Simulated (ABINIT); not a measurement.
The system is BeSe.

```
Se Be
1.0
     0.00000    2.53500    2.53500
     2.53500    0.00000    2.53500
     2.53500    2.53500    0.00000
Se Be
1 1
Direct
  0.75000 0.75000 0.75000
  0.00000 0.00000 0.00000
```

Base run:

| Property | Result |
| --- | --- |
| Program | ABINIT 10.8.3 (patched build) |
| Functional | revPBE |
| Potentials or basis | JTH PAW PBE v2.0 |
| Cutoff | 626 eV |
| k mesh | 9 × 9 × 9 |
| Occupations | fermi-dirac, width 0.05 eV |
| Spin | no spin polarisation |

Its results: band gap on the k mesh 2.68 eV, indirect (least direct gap 4.80 eV); pressure 7.0 GPa.

The run is repeated on the same cell with these changes: functional from revPBE to BLYP. What comes out?

Band gap on the k mesh 2.88 eV, indirect (least direct gap 4.90 eV); pressure 8.5 GPa.

Caveats: the PAW data sets were made with another functional, which shifts forces and pressure a little; an odd mesh through Γ misses points on the zone boundary, where band edges often lie.

Wall times with 2 atoms in the input: revPBE single point, 13 s; BLYP single point, 14 s. They ran on one thread of Arm Neoverse V1. Launch command: `abinit run.abi > log 2>&1`. The times give a sense of scale, and aren't a controlled comparison. The hosts were shared, so the times are rough.
